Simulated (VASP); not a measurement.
# SnSb (Fm-3m) in VASP: settings compared

One crystal, SnSb, is run at these levels: PBE, RPBE; tasks: single point.

Program: VASP 6.6.1. These are calculated values, not measurements. Logs are shortened: lines on timing, memory, paths and dates and some standing lists are left out, and cuts for length are marked.

## Step 1: The structure

It takes space group Fm-3m (No. 225, cubic). Conventional cell: a = 6.130 Å, b = 6.130 Å, c = 6.130 Å, α = 90.00°, β = 90.00°, γ = 90.00°. Sb (site symmetry m-3m) is surrounded by 6 Sn at 3.06 Å. Sn (site symmetry m-3m) has 6 Sb at 3.06 Å as nearest neighbours.

Measurements of this composition are mostly on another form, of space group No. 166.

## Step 2: Single point, PBE

INCAR reads:

```
SYSTEM = SnSb
ALGO     = Normal         ! electronic algorithm
EDIFF    = 1E-7           ! SCF threshold, eV
ENCUT    = 450            ! plane-wave cutoff, eV
GGA      = PE             ! functional
ISIF     = 2              ! what is computed and relaxed
ISMEAR   = 0              ! smearing method
LASPH    = .True.         ! aspherical terms in the spheres
LCHARG   = .False.        ! write CHGCAR
LREAL    = .False.        ! projectors in reciprocal space
LWAVE    = .False.        ! write WAVECAR
NELM     = 60             ! most SCF steps
PREC     = Accurate       ! precision mode
SIGMA    = 0.02           ! smearing width, eV
```

KPOINTS reads:

```
k-points
0
Gamma
  5 5 5
  0 0 0
```

POSCAR reads:

```
SnSb
1.0
    0.0000000000      3.0650000000      3.0650000000
    3.0650000000      0.0000000000      3.0650000000
    3.0650000000      3.0650000000      0.0000000000
Sb Sn
1 1
Direct
    0.5000000000      0.5000000000      0.5000000000
    0.0000000000      0.0000000000      0.0000000000
```

Potentials or basis: VASP PAW PBE potentials, release 64 (Sb_d_GW, Sn_d_GW).

The run is started by

```console
> cat potpaw_PBE.64/Sb_d_GW/POTCAR potpaw_PBE.64/Sn_d_GW/POTCAR > POTCAR
> mpirun -np 1 vasp_std > vasp.out
```

OUTCAR:

```text
SYSTEM = SnSb
   EDIFF = 1E-7
   ENCUT = 450
   GGA = PE
   ISIF = 2
   ISMEAR = 0
   LASPH = .True.
   LREAL = .False.
   NELM = 60
   PREC = Accurate

 ion  position               nearest neighbor table
   1  0.500  0.500  0.500-   2 3.06   2 3.06   2 3.06   2 3.06   2 3.06   2 3.06
   2  0.000  0.000  0.000-   1 3.06   1 3.06   1 3.06   1 3.06   1 3.06   1 3.06

  LATTYP: Found a face centered cubic cell.
 ALAT       =     6.1300000000

  Lattice vectors:

 A1 = (   0.0000000000,   3.0650000000,   3.0650000000)
 A2 = (   3.0650000000,   0.0000000000,   3.0650000000)
 A3 = (   3.0650000000,   3.0650000000,   0.0000000000)

Analysis of symmetry for initial positions (statically):
=====================================================================
 Subroutine PRICEL returns:
 Original cell was already a primitive cell.

 Routine SETGRP: Setting up the symmetry group for a
 face centered cubic supercell.

 Subroutine GETGRP returns: Found 48 space group operations
 (whereof 48 operations were pure point group operations)
 out of a pool of 48 trial point group operations.

The static configuration has the point symmetry O_h .

Analysis of symmetry for dynamics (positions and initial velocities):
=====================================================================
 Subroutine PRICEL returns:
 Original cell was already a primitive cell.

 Routine SETGRP: Setting up the symmetry group for a
 face centered cubic supercell.

 Subroutine GETGRP returns: Found 48 space group operations
 (whereof 48 operations were pure point group operations)
 out of a pool of 48 trial point group operations.

The dynamic configuration has the point symmetry O_h .

 Subroutine INISYM returns: Found 48 space group operations
 (whereof 48 operations are pure point group operations),
 and found     1 'primitive' translations

----------------------------------------------------------------------------------------

                                     Primitive cell

  volume of cell :      57.5866

  direct lattice vectors                    reciprocal lattice vectors
     0.000000000  3.065000000  3.065000000    -0.163132137  0.163132137  0.163132137
     3.065000000  0.000000000  3.065000000     0.163132137 -0.163132137  0.163132137
     3.065000000  3.065000000  0.000000000     0.163132137  0.163132137 -0.163132137

  length of vectors
     4.334564569  4.334564569  4.334564569     0.282553150  0.282553150  0.282553150

  position of ions in fractional coordinates (direct lattice)
     0.500000000  0.500000000  0.500000000
     0.000000000  0.000000000  0.000000000

  ion indices of the primitive-cell ions
   primitive index   ion index
                 1           1
                 2           2

----------------------------------------------------------------------------------------

 KPOINTS: k-points

Automatic generation of k-mesh.
 Grid dimensions read from file:
 generate k-points for:    5    5    5

 Generating k-lattice:

  Cartesian coordinates                     Fractional coordinates (reciprocal lattice)
    -0.032626427  0.032626427  0.032626427     0.200000000  0.000000000  0.000000000
     0.032626427 -0.032626427  0.032626427     0.000000000  0.200000000  0.000000000
     0.032626427  0.032626427 -0.032626427     0.000000000  0.000000000  0.200000000

  Length of vectors
     0.056510630  0.056510630  0.056510630

  Shift w.r.t. Gamma in fractional coordinates (k-lattice)
     0.000000000  0.000000000  0.000000000

 Subroutine IBZKPT returns following result:
 ===========================================

 Found     10 irreducible k-points:

 Following reciprocal coordinates:
            Coordinates               Weight
  0.000000  0.000000  0.000000      1.000000
  0.200000  0.000000  0.000000      8.000000
  0.400000  0.000000  0.000000      8.000000
  0.200000  0.200000  0.000000      6.000000
  0.400000  0.200000  0.000000     24.000000
 -0.400000  0.200000  0.000000     24.000000
 -0.200000  0.200000  0.000000     12.000000
  0.400000  0.400000  0.000000      6.000000
 -0.400000  0.400000  0.000000     12.000000
 -0.400000  0.400000  0.200000     24.000000
   k-points           NKPTS =     10   k-points in BZ     NKDIM =     10   number of bands    NBANDS=     18
   number of dos      NEDOS =    301   number of ions     NIONS =      2
   total plane-waves  NPLWV =  27000
   dimension x,y,z NGX =    30 NGY =   30 NGZ =   30
   dimension x,y,z NGXF=    60 NGYF=   60 NGZF=   60
   ions per type =               1   1
   NGX,Y,Z   is equivalent  to a cutoff of  11.51, 11.51, 11.51 a.u.
   NGXF,Y,Z  is equivalent  to a cutoff of  23.01, 23.01, 23.01 a.u.
 SYSTEM =  SnSb
   PREC   = accura    normal or accurate (medium, high low for compatibility)
   ISTART =      0    job   : 0-new  1-cont  2-samecut
   ICHARG =      2    charge: 1-file 2-atom 10-const
   ISPIN  =      1    spin polarized calculation?
   LNONCOLLINEAR =      F non collinear calculations
   LSORBIT =      F    spin-orbit coupling
   LASPH  =      T    aspherical Exc in radial PAW
   ENCUT  =  450.0 eV  33.07 Ry    5.75 a.u.   7.50  7.50  7.50*2*pi/ulx,y,z
   NELM   =     60;   NELMIN=  2; NELMDL= -5     # of ELM steps
   EDIFF  = 0.1E-06   stopping-criterion for ELM
   LREAL  =      F    real-space projection
   EDIFFG = 0.1E-05   stopping-criterion for IOM
   NSW    =      0    number of steps for IOM
   IBRION =     -1    ionic relax: 0-MD 1-quasi-New 2-CG
   NFREE  =      0    steps in history (QN), initial steepest desc. (CG)
   ISIF   =      2    stress and relaxation
   ISYM   =      2    0-nonsym 1-usesym 2-fastsym
   POTIM  = 0.5000    time-step for ionic-motion
   TEBEG  =    0.0;   TEEND  =   0.0 temperature during run
   PSTRESS=    0.0 pullay stress
   NELECT =      29.0000    total number of electrons
   NUPDOWN=      -1.0000    fix difference up-down
   EMIN   =  10.00;   EMAX   =-10.00  energy-range for DOS
   EFERMI =   0.00;   METHOD = LEGACY
   ISMEAR =     0;   SIGMA  =   0.02  broadening in eV -4-tet -1-fermi 0-gaus
   EFERMI_NEDOS =   21; number of points for ismear=-14 and -15
   IALGO  =     38    algorithm
   IMIX   =      4    mixing-type and parameters
     AMIX     =   0.40;   BMIX     =  1.00
     AMIX_MAG =   1.60;   BMIX_MAG =  1.00
  volume/ion in A,a.u.               =      28.79       194.31
  Fermi-wavevector in a.u.,A,eV,Ry     =   1.302468  2.461307 23.081230  1.696423
  Thomas-Fermi vector in A             =   2.433534
   LORBIT       =      0    0 simple, 1 ext, 2 COOP (PROOUT), +10 PAW based schemes
   GGA     = PE    functional components
   LHFCALC =     F    Hartree Fock is set to
   AEXX    =    0.0000 exact exchange contribution
   IVDW    =     0    specifies the selected vdW correction
   LEPSILON=     F    determine dielectric tensor
   LRPA    =     F    only Hartree local field effects (RPA)
 non-spin polarized calculation
 Gauss-broadening in eV      SIGMA  =   0.02
  energy-cutoff  :      450.00
  volume of cell :       57.59
 maximum number of plane-waves:      1266
 NGX is ok and might be reduce to    30
   NGX = 15   NGY = 15   NGZ = 15

 number of electron      29.0000017 magnetization

 Free energy of the ion-electron system (eV)
  ---------------------------------------------------
  ext. energy  EPLUGINS =         0.00000000
  ---------------------------------------------------
  free energy    TOTEN  =        -7.96724838 eV

  energy without entropy =       -7.96621875  energy(sigma->0) =       -7.96673357

 E-fermi :   5.2221     XC(G=0): -10.0966

 val. band max:        5.2176048531   @ k =  -0.2000   0.2000   0.0000
 cond. band min:       5.2926208387   @ k =   0.2000   0.2000   0.0000
 fundamental gap:      0.0750159856
 Fermi energy:         5.2221110885

 k-point     1 :       0.0000    0.0000    0.0000
  band No.  band energies     occupation
      1     -23.6202      2.00000
      2     -23.6202      2.00000
      3     -23.6083      2.00000
      4     -23.6083      2.00000
      5     -23.6083      2.00000
      6     -16.3012      2.00000
[... 10 lines left out ...]
     17       9.7661      0.00000
     18      10.0577      0.00000

 k-point     2 :       0.2000    0.0000    0.0000
  band No.  band energies     occupation
      1     -23.6194      2.00000
      2     -23.6194      2.00000
      3     -23.6077      2.00000
      4     -23.6071      2.00000
      5     -23.6071      2.00000
      6     -16.3056      2.00000
[... 10 lines left out ...]
     17       8.1653      0.00000
     18       8.5113      0.00000

 k-point     3 :       0.4000    0.0000    0.0000
  band No.  band energies     occupation
      1     -23.6182      2.00000
      2     -23.6182      2.00000
      3     -23.6068      2.00000
      4     -23.6050      2.00000
      5     -23.6050      2.00000
      6     -16.3131      2.00000
[... 10 lines left out ...]
     17       6.4301      0.00000
     18       7.1099      0.00000

 k-point     4 :       0.2000    0.2000    0.0000
  band No.  band energies     occupation
      1     -23.6194      2.00000
      2     -23.6193      2.00000
      3     -23.6089      2.00000
      4     -23.6062      2.00000
      5     -23.6062      2.00000
      6     -16.3128      2.00000
[... 10 lines left out ...]
     17       8.9794      0.00000
     18      10.2762      0.00000

 k-point     5 :       0.4000    0.2000    0.0000
  band No.  band energies     occupation
      1     -23.6192      2.00000
      2     -23.6182      2.00000
      3     -23.6082      2.00000
      4     -23.6047      2.00000
      5     -23.6043      2.00000
      6     -16.3194      2.00000
[... 10 lines left out ...]
     17       9.2142      0.00000
     18       9.7651      0.00000

 k-point     6 :      -0.4000    0.2000    0.0000
  band No.  band energies     occupation
      1     -23.6191      2.00000
      2     -23.6175      2.00000
      3     -23.6062      2.00000
      4     -23.6050      2.00000
      5     -23.6043      2.00000
      6     -16.3165      2.00000
[... 10 lines left out ...]
     17       8.3957      0.00000
     18      10.5336      0.00000

 k-point     7 :      -0.2000    0.2000    0.0000
  band No.  band energies     occupation
      1     -23.6192      2.00000
      2     -23.6181      2.00000
      3     -23.6070      2.00000
      4     -23.6061      2.00000
      5     -23.6054      2.00000
      6     -16.3122      2.00000
[... 10 lines left out ...]
     17       7.3100      0.00000
     18      10.4017      0.00000

 k-point     8 :       0.4000    0.4000    0.0000
  band No.  band energies     occupation
      1     -23.6209      2.00000
      2     -23.6178      2.00000
      3     -23.6099      2.00000
      4     -23.6029      2.00000
      5     -23.6029      2.00000
      6     -16.3275      2.00000
[... 10 lines left out ...]
     17      11.6501      0.00000
     18      11.6827      0.00000

 k-point     9 :      -0.4000    0.4000    0.0000
  band No.  band energies     occupation
      1     -23.6208      2.00000
      2     -23.6174      2.00000
      3     -23.6087      2.00000
      4     -23.6033      2.00000
      5     -23.6029      2.00000
      6     -16.3253      2.00000
[... 10 lines left out ...]
     17      10.2960      0.00000
     18      10.8770      0.00000

 k-point    10 :      -0.4000    0.4000    0.2000
  band No.  band energies     occupation
      1     -23.6201      2.00000
      2     -23.6174      2.00000
      3     -23.6073      2.00000
      4     -23.6050      2.00000
      5     -23.6030      2.00000
      6     -16.3209      2.00000
[... 10 lines left out ...]
     17      10.0127      0.00000
     18      11.7205      0.00000

------------------------ aborting loop because EDIFF is reached ----------------------------------------

  FORCE on cell =-STRESS in cart. coord.  units (eV):
  Direction    XX          YY          ZZ          XY          YZ          ZX
  --------------------------------------------------------------------------------------
  -------------------------------------------------------------------------------------
  Total        0.4674796      0.4674796      0.4674796     -0.0000000      0.0000000     -0.0000000
  in kB       13.0062425     13.0062425     13.0062425     -0.0000000      0.0000000     -0.0000000
  external PRESSURE =      13.0062425 kB  Pullay stress =       0.0000000 kB

 VOLUME and BASIS-vectors are now :
 -----------------------------------------------------------------------------
  energy-cutoff  :      450.00
  volume of cell :       57.59
      direct lattice vectors                 reciprocal lattice vectors
     0.000000000  3.065000000  3.065000000    -0.163132137  0.163132137  0.163132137
     3.065000000  0.000000000  3.065000000     0.163132137 -0.163132137  0.163132137
     3.065000000  3.065000000  0.000000000     0.163132137  0.163132137 -0.163132137

 POSITION                                       TOTAL-FORCE (eV/Angst)
 -----------------------------------------------------------------------------------
      3.06500      3.06500      3.06500        -0.000000     -0.000000     -0.000000
      0.00000      0.00000      0.00000         0.000000      0.000000      0.000000
 -----------------------------------------------------------------------------------
    total drift:                                0.000000      0.000000      0.000000

  FREE ENERGIE OF THE ION-ELECTRON SYSTEM (eV)
  ---------------------------------------------------
  free  energy   TOTEN  =        -7.9672483805 eV

  energy  without entropy=       -7.9662187531  energy(sigma->0) =       -7.96673357
```

Run time: 19 s. Hardware: 1 thread of Intel Xeon Platinum 8375C at 2.90GHz (Ice Lake), shared host; peak memory 0.17 GiB.

What came out:

```
Free energy            : -7.9672 eV
Pressure               : 1.3 GPa
Band gap on the k mesh : none (metal or under the smearing width)
```

The run has no spin-orbit coupling, so splittings on Sb are missing.

(Continued in part 2 of 2.)
